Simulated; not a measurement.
# PaO: restoring forces

Aim: deform PaO (atom 2 (O) moved by (0.000, 0.000, 0.030) Å) and compute stress, forces and field gradients with LAPW, PAW and all-electron datasets made for the crystal.

Method: DFT PBE, scalar-relativistic.

**1. The structure to begin with**

It takes space group Fm-3m (No. 225, cubic). The conventional cell has a = 4.923 Å, b = 4.923 Å, c = 4.923 Å, α = 90.00°, β = 90.00°, γ = 90.00°. Pa (site symmetry m-3m) has 6 O at 2.46 Å as nearest neighbours. Around O (site symmetry m-3m) lie 6 Pa at 2.46 Å.

Structure file:

```xyz
2
Lattice="0.0000 2.4613 2.4613 2.4613 0.0000 2.4613 2.4613 2.4613 0.0000" Properties=species:S:1:pos:R:3 pbc="T T T"
Pa    2.4613    2.4613    2.4613
O     0.0000    0.0000    0.0000
```

Atoms are numbered in the order of the input: Pa1, O2.

**2. After the deformation**

Space group Fm-3m before, I4mm after.

**3. LAPW, all electrons**

The input, input.yaml:

```yaml
crystal:
  lattice:
    - [0.0, 2.4613, 2.4613]
    - [2.4613, 0.0, 2.4613]
    - [2.4613, 2.4613, 0.0]
  atoms:
    - { symbol: Pa, position: [0.5, 0.5, 0.5] }
    - { symbol: O, position: [0.0060943404, 0.0060943404, -0.0060943404] }
kpoints:
  mp_grid: { grid: [9, 9, 9] }
scf:
  occupations: { method: fermi_dirac, width: 0.03 }
hamiltonian:
  xc: pbe
  pseudopotentials: { kind: all_electron, lapw: { basis_error: 0.00025 } }
output:
  forces: true
  stress: true
  eigenvalues: true
```

What it wrote (excerpt; [...] marks lines left out):

```text
LAPW: plane waves up to 9.542 Å⁻¹, error target 2.5e-4 eV per atom; small_component_spin mean_spin; O in spheres of 1.063 Å, 8 of its electrons in bands, Dirac shells []; Pa in spheres of 1.369 Å, 45 of its electrons in bands, Dirac shells []
band count auto-derived: 36 (N_el = 53.0; filled up to band 27; 32 by the electrons, moments and atoms)
[...]
Pseudopotentials: kind: all_electron
Pseudopotential: Pa, LAPW, valence charge 45, Koelling and Harmon's equation, gaussian nucleus
Pseudopotential: O, LAPW, valence charge 8, Koelling and Harmon's equation, gaussian nucleus
Functional definition: PBE
[...]
Crystal: 2 atoms, lattice volume = 29.821 Å³
Basis set: ecut = 346.8977114790992 eV, 411 PW (Γ), exchange–correlation at level 2
Bands: 36, of which v1, the nominal top of the filled ones, is band 27 counted from 1 (26 counted from 0)
Symmetry: 8 space group operations
Space group: I4mm (ITA 107), of the structure as read, at distance tolerance 3.1e-5 Å
k-points: 75 of 729 (time reversal used)
[...]
SCF iter   1: F=—  HF=-741952.768017 eV  |F-HF|=—  |Δ(HF+E_count)|=         —  Δρ=1.05e-1  dr2=4.60e0  ethr=8.68e-3  ⟨swp⟩=2.0  Hψ=16086  notcnv=0
[...]
the basis was enlarged: its passes take 619.0 KiB over the memory plan, 1 of 1 planned eigensolver slots
[...]
SCF iter  11: F=-741949.299886 eV  HF=-741949.299886 eV  |F-HF|=1.90e-8  |Δ(HF+E_count)|=   1.25e-7  Δρ=7.88e-6  dr2=2.46e-8  ethr=3.40e-10  ⟨swp⟩=2.0  Hψ=7756  notcnv=0
[...]
SCF converged after 11 iterations
Free energy (F): -741949.299886 eV
[...]
E sigma→0 (E₀):  -741949.294506 eV
Entropy (-TS):   -0.010762 eV (-5.381 meV/atom)
Fermi energy:    26.059855 eV
[...]
--- Forces (eV/Å), atoms counted from 1 ---
  atom   1  Pa     0.00000000     0.00000000     0.18609419
  atom   2  O     -0.00000000     0.00000000    -0.18610828
[...]
--- Stress (GPa, compression-positive) ---
        2.004251       0.000000       0.000000
        0.000000       2.004251       0.000000
        0.000000       0.000000       2.026767
  P = ⅓ Tr σ = 2.0118 GPa (20.118 kbar)
--- Band table (eV; the first three rows and the last of 75) ---
[...]
```

Run time: 61 s. Hardware: 1 thread, shared host.

In short: pressure 2.01 GPa; no gap; largest force 0.186 eV/Å.

**4. PAW on the default files**

Edit input.yaml of step 3 so:

```diff
@@ -14,3 +14,3 @@
   xc: pbe
-  pseudopotentials: { kind: all_electron, lapw: { basis_error: 0.00025 } }
+  pseudopotentials: { kind: paw }
 output:
@@ -19 +19,2 @@
   eigenvalues: true
+  efg: { contact_densities: true }
```

What it wrote (excerpt; [...] marks lines left out):

```text
band count auto-derived: 19 (N_el = 19.0; filled up to band 10; 14 by the electrons, moments and atoms)
Pa: output.efg is read without spin–orbit coupling, which moves field gradients at and beside such atoms by some per cent and up to a factor of two; PAW files take it under magnetization.noncollinear and magnetization.spin_orbit
[...]
Pseudopotentials: kind: paw
Pseudopotential: Pa, paw, valence charge 13, recommended cutoff 420 eV (normal)
Pseudopotential: O, paw, valence charge 6, recommended cutoff 420 eV (normal)
Functional definition: PBE
[...]
Crystal: 2 atoms, lattice volume = 29.821 Å³
Basis set: ecut = 420 eV, 561 PW (Γ), exchange–correlation on 48×48×48 points (8 copies of the dense FFT grid, shifted against one another)
Bands: 19, of which v1, the nominal top of the filled ones, is band 10 counted from 1 (9 counted from 0)
Symmetry: 8 space group operations
[...]
  atom   1  Pa     0.00000000     0.00000000     0.18664646
  atom   2  O     -0.00000000     0.00000000    -0.18660530
[...]
--- Stress (GPa, compression-positive) ---
        2.010766       0.000000       0.000000
        0.000000       2.010766       0.000000
        0.000000      -0.000000       2.033213
  P = ⅓ Tr σ = 2.0182 GPa (20.182 kbar)
--- PAW observables at the nuclei: V_zz in 10²¹ V/m², potentials from the cell's mean, atoms counted from 1 ---
  atom   1  Pa V_zz =    -0.042879   η = 0.0000   by run symmetry: allowed
            electrostatic potential = -20822.327520 V   contact ρ = 33737692.416594 e/Å³
  atom   2  O  V_zz =    -0.012819   η = 0.0000   by run symmetry: allowed
            electrostatic potential = -637.179769 V   contact ρ = 2158.624472 e/Å³
--- Band table (eV; the first three rows and the last of 75) ---
  k-point 0: bands = ["-22.1279", "-0.6503", "2.3005", "2.3005", "2.3015", "14.0359", "14.0359", "14.0377", "19.3082", "19.4706", "20.4261", "20.4261", "20.4269", "21.9934", "21.9937", "21.9937", "22.4748", "22.4961", "22.4961"]
[...]
```

Wall time 5.4 s (1 thread, shared host).

Read from it: pressure 2.02 GPa; no gap; largest force 0.187 eV/Å; Vzz Pa1 -0.04 (η = 0.00), O2 -0.01 (η = 0.00) (10²¹ V/m²).

**5. All-electron PAW on datasets made for the crystal**

Edit input.yaml of step 4 so:

```diff
@@ -14,3 +14,3 @@
   xc: pbe
-  pseudopotentials: { kind: paw }
+  pseudopotentials: { kind: all_electron, datasets: crystal }
 output:
```

What it wrote:

```text
hamiltonian.pseudopotentials.datasets: crystal makes datasets for this crystal and solves the spheres of its atoms anew in each pass: cutoff 340.0 eV, the density's 1360.0 eV; for an error of 0.50 meV an atom under PBE, 1.0 meV for the cell; an energy difference from a run of another recipe may be off by several times the error for the cell, under r2SCAN by more, where some 0.1 meV an atom stays at smaller errors; O in spheres of 1.053 Å, 6 of its electrons in bands; Pa in spheres of 1.376 Å, 13 of its electrons in bands, 10 on its site; only band paths and densities of states list, in semicore columns, the levels of the semicore shells that are solved separately: 5d of Pa
band count auto-derived: 22 (N_el = 19.0; filled up to band 10; 14 by the electrons, moments and atoms)
Pa: output.efg is read without spin–orbit coupling, which moves field gradients at and beside such atoms by some per cent and up to a factor of two; PAW files take it under magnetization.noncollinear and magnetization.spin_orbit
Engine: dft
Pseudopotentials: kind: all_electron
Pseudopotential: Pa, paw, valence charge 23, recommended cutoff 340 eV (normal), Koelling and Harmon's equation, gaussian nucleus
Pseudopotential: O, paw, valence charge 6, recommended cutoff 340 eV (normal), Koelling and Harmon's equation, gaussian nucleus
Functional definition: PBE
  parameter kappa = 0.804
  parameter beta = 0.06672455060314922
  exchange = pbe_x(kappa = kappa, mu = beta*pi^2/3)
  correlation = pbe_c(beta = beta)
Crystal: 2 atoms, lattice volume = 29.821 Å³
Basis set: ecut = 340 eV, 411 PW (Γ), exchange–correlation on 48×48×48 points (8 copies of the dense FFT grid, shifted against one another)
Bands: 22, of which v1, the nominal top of the filled ones, is band 10 counted from 1 (9 counted from 0)
Symmetry: 8 space group operations
Space group: I4mm (ITA 107), of the structure as read, at distance tolerance 3.1e-5 Å
k-points: 75 of 729 (time reversal used)
Non-local potential: Pa, projectors of the file, l = 0: 2, l = 1: 2, l = 2: 1, l = 3: 2
Non-local potential: O, projectors of the file, l = 0: 1, l = 1: 2
PAW form: soft (Blöchl's): semilocal exchange-correlation on the pseudo side does not see the compensation charge
PAW one-centre angular grid: Pa, 590 points (default); XC on its mesh's 1799 points in the sphere
PAW one-centre angular grid: O, 110 points (default); XC on its mesh's 1961 points in the sphere
Initial density: superposition of atomic densities (neutral atoms: chi_scale 0, normalization atom)
Initial wavefunctions: pseudopotential atomic-orbital guess
Functional: x = pbe(κ = 0.804, μ = 0.2195149727645171), c = pbe(β = 0.06672455060314922)
iter 1 solved again at ethr=8.25e-2 eV; its pass at ethr=1.00e-1 eV (dr2=1.57e1 eV) is discarded
SCF iter   1: F=—  HF=-741952.864193 eV  |F-HF|=—  |Δ(HF+E_count)|=         —  Δρ=2.10e-1  dr2=1.60e1  ethr=8.25e-2  ⟨swp⟩=2.0  Hψ=8512  notcnv=0
preconditioner: auto → none  [metal: Δε(μ)=0.081 eV  Ē_g=17.533 eV  σ=0.030 eV  W_gap=0.45  n_scr=8 (ndim 8)  ℏωp=28.0 eV  f_vac=0.000  D(μ)=1.56/eV (n_scr^D=14)  sad-step TF]
iter 2 solved again at ethr=7.24e-3 eV; its pass at ethr=8.25e-2 eV (dr2=1.38e0 eV) is discarded
SCF iter   2: F=—  HF=-741949.738430 eV  |F-HF|=—  |Δ(HF+E_count)|=    3.13e0  Δρ=6.69e-2  dr2=1.37e0  ethr=7.24e-3  ⟨swp⟩=2.0  Hψ=6612  notcnv=0
SCF iter   3: F=—  HF=-741949.382302 eV  |F-HF|=—  |Δ(HF+E_count)|=   3.56e-1  Δρ=5.12e-2  dr2=8.23e-1  ethr=7.19e-3  ⟨swp⟩=3.0  Hψ=4556  notcnv=0
SCF iter   4: F=—  HF=-741949.326037 eV  |F-HF|=—  |Δ(HF+E_count)|=   5.63e-2  Δρ=3.00e-2  dr2=2.56e-1  ethr=4.33e-3  ⟨swp⟩=2.0  Hψ=3301  notcnv=0  defer=1
SCF iter   5: F=—  HF=-741949.306909 eV  |F-HF|=—  |Δ(HF+E_count)|=   1.91e-2  Δρ=1.06e-2  dr2=4.38e-2  ethr=1.35e-3  ⟨swp⟩=3.0  Hψ=4059  notcnv=0  defer=1
SCF iter   6: F=—  HF=-741949.299057 eV  |F-HF|=—  |Δ(HF+E_count)|=   7.85e-3  Δρ=7.23e-4  dr2=1.34e-4  ethr=2.30e-4  ⟨swp⟩=2.0  Hψ=4352  notcnv=0  defer=2
SCF iter   7: F=—  HF=-741949.299862 eV  |F-HF|=—  |Δ(HF+E_count)|=   8.05e-4  Δρ=4.48e-4  dr2=5.25e-5  ethr=7.05e-7  ⟨swp⟩=3.1  Hψ=4099  notcnv=0  defer=2
SCF iter   8: F=—  HF=-741949.299853 eV  |F-HF|=—  |Δ(HF+E_count)|=   9.81e-6  Δρ=1.45e-4  dr2=6.11e-6  ethr=2.77e-7  ⟨swp⟩=2.1  Hψ=2437  notcnv=0  defer=2
SCF iter   9: F=—  HF=-741949.299852 eV  |F-HF|=—  |Δ(HF+E_count)|=   7.25e-7  Δρ=3.25e-5  dr2=3.55e-7  ethr=3.21e-8  ⟨swp⟩=2.6  Hψ=2505  notcnv=0  defer=1
SCF iter  10: F=-741949.299852 eV  HF=-741949.299852 eV  |F-HF|=4.42e-9  |Δ(HF+E_count)|=   5.23e-8  Δρ=5.58e-6  dr2=1.13e-8  ethr=1.87e-9  ⟨swp⟩=3.0  Hψ=2718  notcnv=0  defer=1
SCF 1 converged in 10 iterations: F = -741949.299852 eV  dr2 = 1.13e-8
  Residual-converged pass: ⟨swp⟩=4.1  Hψ=3731  notcnv=0  max |occ|·‖R‖ = 5.1e-6 eV (tolerance 5.3e-6 eV)  dr2=1.08e-8  dr2_onsite=8.54e-9  max |Δocc| = 1.3e-9
SCF converged after 10 iterations
Free energy (F): -741949.299852 eV
Harris-Foulkes:  -741949.299852 eV  (|F-HF|=4.42e-9)
Internal energy: -741949.289090 eV  (E = F + TS)
E sigma→0 (E₀):  -741949.294471 eV
Entropy (-TS):   -0.010761 eV (-5.381 meV/atom)
Past the cutoff: the bands carry plane waves up to 1.75 times it, of which those up to 1.5 times it add -0.000211 eV an atom, each by itself; the spheres take 0.000142 eV an atom off the energy for waves past 1.75 times it
By the cutoff:   a pressure is off by up to 0.006 GPa (1.2 times the spheres' own share and the shells' term, over an atom's volume, and 0.004 GPa: a bound that held against runs at twice the plane waves)
Past the cutoffs: a stress includes 0.0020 GPa for waves and charges beyond them, in addition to the slope of what the spheres take
In the spheres:  the bands' charges fall short by 4.5e-7 e at most (sound up to 1e-3), those of shells solved beside the bands by 3.6e-10 e (sound up to 5e-4)
Fermi energy:    26.059859 eV
--- Per-component energies (eV) ---
  The terms above E_closure are by the made datasets' own strengths, without shells solved beside the bands.
--- Forces (eV/Å), atoms counted from 1 ---
  atom   1  Pa     0.00000000     0.00000000     0.18621164
  atom   2  O     -0.00000000     0.00000000    -0.18618635
  max |Σ_I F_I| component: 2.53e-5 eV/Å
--- Stress (GPa, compression-positive) ---
        2.004979       0.000000       0.000000
        0.000000       2.004979       0.000000
        0.000000       0.000000       2.027568
  P = ⅓ Tr σ = 2.0125 GPa (20.125 kbar)
  It holds what live shells' own plane waves past their cutoff add
--- PAW observables at the nuclei: V_zz in 10²¹ V/m², potentials from the cell's mean, atoms counted from 1 ---
  atom   1  Pa V_zz =    -0.041175   η = 0.0000   by run symmetry: allowed
            electrostatic potential = -20822.361381 V   contact ρ = 33706843.638269 e/Å³
  atom   2  O  V_zz =    -0.013185   η = 0.0000   by run symmetry: allowed
            electrostatic potential = -637.219109 V   contact ρ = 2159.153880 e/Å³
--- Band table (eV; the first three rows and the last of 75) ---
  k-point 0: bands = ["-16.4016", "5.0772", "8.0271", "8.0271", "8.0281", "19.7614", "19.7614", "19.7632", "25.0340", "25.1969", "26.1496", "26.1496", "26.1504", "27.7193", "27.7196", "27.7196", "28.2006", "28.2221", "28.2221", "29.3106"]
  k-point 1: bands = ["-16.3696", "4.6950", "7.9996", "8.0030", "8.2666", "19.3957", "19.5841", "19.5880", "24.6574", "25.9521", "26.1437", "26.1473", "26.7068", "27.7259", "27.7260", "27.7274", "28.1400", "28.1468", "28.2594", "30.0849"]
  k-point 2: bands = ["-16.2873", "3.9118", "7.9399", "7.9427", "8.6759", "18.6844", "19.1726", "19.1764", "24.4862", "26.1387", "26.1398", "27.0200", "27.4848", "27.5007", "27.7429", "27.7551", "28.6512", "28.7006", "28.7503", "31.6327"]
  k-point 74: bands = ["-16.0326", "4.5259", "5.5170", "7.0182", "7.2376", "20.2478", "20.3291", "21.3616", "22.7068", "26.3377", "26.5640", "26.8118", "26.8790", "27.3133", "27.9759", "28.1041", "29.5875", "32.4551", "32.7455", "33.8105"]
```

Wall time 19 s (1 thread, shared host).

Result: pressure 2.01 GPa; no gap; largest force 0.186 eV/Å; Vzz Pa1 -0.04 (η = 0.00), O2 -0.01 (η = 0.00) (10²¹ V/m²).

**6. Stress and forces compared**

Stress (GPa, compression positive):

| method | xx | yy | zz | yz | xz | xy |
| --- | --- | --- | --- | --- | --- | --- |
| LAPW | 2.00 | 2.00 | 2.03 | 0.00 | 0.00 | 0.00 |
| PAW | 2.01 | 2.01 | 2.03 | 0.00 | 0.00 | 0.00 |
| crystal datasets | 2.00 | 2.00 | 2.03 | 0.00 | 0.00 | 0.00 |

Forces (eV/Å):

| atom | LAPW x | LAPW y | LAPW z | PAW x | PAW y | PAW z | crystal datasets x | crystal datasets y | crystal datasets z |
| --- | --- | --- | --- | --- | --- | --- | --- | --- | --- |
| Pa1 | 0.000 | 0.000 | 0.186 | 0.000 | 0.000 | 0.187 | 0.000 | 0.000 | 0.186 |
| O2 | 0.000 | 0.000 | -0.186 | 0.000 | 0.000 | -0.187 | 0.000 | 0.000 | -0.186 |

```
          method  pressure (GPa)  largest force (eV/Å)  Vzz Pa1 (10²¹ V/m²)  Vzz O2 (10²¹ V/m²)  SCF cycles, all passes   time
            LAPW            2.01                 0.186                    –                   –                      11   61 s
             PAW            2.02                 0.187                -0.04               -0.01                       6  5.4 s
crystal datasets            2.01                 0.186                -0.04               -0.01                      10   19 s
```

**7. Outcome**

| quantity | value |
| --- | --- |
| pressure | LAPW 2.01, PAW 2.02, crystal datasets 2.01 GPa |
| largest shear or deviatoric stress (LAPW) | 0.02 GPa |
| force on O2 along the move | -0.186 eV/Å |

What this shows: O2 feels a force against its move, a stiffness of 6.20 eV/Å² with all periodic images moving together. No run of the undeformed cell stands beside it, so the pressure holds what the given cell had before the change. PAW: stress within 0.01 GPa of LAPW, forces within 1 meV/Å. Crystal datasets: stress within 0.01 GPa of LAPW, forces within 1 meV/Å. Spin-orbit coupling is left out, though the cell holds Pa; in elements this heavy it can shift bands and gaps by tenths of an eV. The 5f states are treated without spin polarisation or U, which may not suit them. PaO has an odd count of electrons, so a run without spin can force a false metal and spoil its energy.
